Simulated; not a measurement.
# SnAs (distorted cell): a single point

Computed with an electronic-structure code, Python API.

`scf_snas.py`:
```python
import sys
import warnings

import dft
from ase import Atoms
from ase.data import atomic_numbers
import numpy as np
import spglib


def main() -> None:
    warnings.simplefilter("ignore", dft.DeckWarning)

    atoms = Atoms(
        ["Sn", "As"],
        scaled_positions=[
            (0.99127, 0.01069, 0.99863),
            (0.50458, 0.50363, 0.5045),
        ],
        cell=[
            (0.0, 2.8405, 2.8405),
            (2.8405, 0.0, 2.8405),
            (2.8405, 2.8405, 0.0),
        ],
        pbc=True,
    )
    structure = dft.Crystal.from_ase(atoms)

    model = (
        structure.calculation()
        .functional(dft.Functional.R2SCAN)
        .occupations("fermi_dirac", width=0.1)
        .kpoints(mesh=(5, 5, 5))
        .basis(500)
        .band_table()
        .forces()
    )
    try:
        res = model.run()
    except dft.NonConvergedError as error:
        sys.exit(f"no convergence: {error}")
    except dft.RefusalError as error:
        sys.exit(f"input refused: {error}")
    r = res.report

    n_atoms = len(r["lattice"]["sites"])
    print("F =", round(r["free_energy_ev"], 4), "eV for", n_atoms, "atoms")
    print("E(sigma -> 0) =", round(r["energy_sigma0_ev"], 4), "eV, TS =", round(r["entropy_ts_ev"], 5), "eV")
    print("closed by", r["closed_by"], "after", r["n_iterations"], "iterations")

    spg_cell = (res.lattice.cell_ang, [s.position_frac for s in res.lattice.sites], [atomic_numbers[s.symbol] for s in res.lattice.sites])
    for tolerance in (1e-5, 1e-3, 1e-1):
        print(f"symprec {tolerance:g} A: {spglib.get_spacegroup(spg_cell, symprec=tolerance)}")
    print("operations used by the run:", r["n_symmetry_ops"])

    print("band  energy (eV)  occupation, at k =", r["kpoints_frac"][0])
    for band, (e, occ) in enumerate(zip(r["eigenvalues_ev"][0], r["occupations"][0]), start=1):
        print(f"{band:4d} {e:12.4f} {occ:9.4f}")

    atom = int(np.linalg.norm(r["forces_ev_ang"], axis=1).argmax())
    print("force on atom", atom, "by term (eV/A)")
    for term, rows in r["force_terms_ev_ang"].items():
        if np.abs(rows[atom]).max() > 1e-6:
            print(f"  {term:26s}", np.round(rows[atom], 4))
    print("net force on the cell:", np.round(np.sum(r["forces_ev_ang"], axis=0), 6) + 0.0)


if __name__ == "__main__":
    main()
```

```console
$ python scf_snas.py
F = -10903.2791 eV for 2 atoms
E(sigma -> 0) = -10903.2675 eV, TS = 0.02325 eV
closed by deck_thresholds after 6 iterations
symprec 1e-05 A: P1 (1)
symprec 0.001 A: P1 (1)
symprec 0.1 A: I4mm (107)
operations used by the run: 1
band  energy (eV)  occupation, at k = [0.0, 0.0, 0.0]
   1     -24.9372    2.0000
   2     -24.9369    2.0000
   3     -24.9267    2.0000
   4     -24.9267    2.0000
   5     -24.9265    2.0000
   6     -11.0180    2.0000
   7     -11.0178    2.0000
   8     -11.0072    2.0000
   9     -11.0068    2.0000
  10     -11.0067    2.0000
  11      -2.6170    2.0000
  12       9.1008    2.0000
  13      10.0526    2.0000
  14      10.0648    2.0000
  15      10.0657    2.0000
  16      17.1917    0.0000
  17      17.1974    0.0000
  18      17.2999    0.0000
  19      17.7859    0.0000
force on atom 1 by term (eV/A)
  ewald                      [  0.9305 -15.0848  -4.8898]
  local_pseudopotential      [-0.8813 14.289   4.6313]
  nonlocal_pseudopotential   [-0.007   0.113   0.0367]
  augmentation               [-0.0375  0.6027  0.1968]
  nlcc                       [ 0.0002 -0.0033 -0.0011]
  augmentation_tail          [-0.  0.  0.]
  scf_correction             [ 0. -0. -0.]
net force on the cell: [ 1.0e-06 -1.1e-05 -3.0e-06]
```

Reading the output:
- Total energies depend on the potentials; only differences at equal settings carry meaning. A total without «per atom» is that of the cell as typed.
- For a metal this k-point mesh is coarse: on a finer one energies can move by several to tens of meV an atom and pressures by half a GPa or more, differences at one mesh by less.
- Of the deposited cell: the entry's cell lengths or inner coordinates differ somewhat from later room-temperature determinations.
- The cell is a database structure, distorted on purpose.
- Levels are Kohn-Sham eigenvalues on this mesh, without spin-orbit coupling.
- Wall time of the script: 15 s on 1 thread of Arm Neoverse V1, with other jobs on the host, peak memory 0.56 GiB.

(Lines on the test bed's own set-up are left out of the output.)
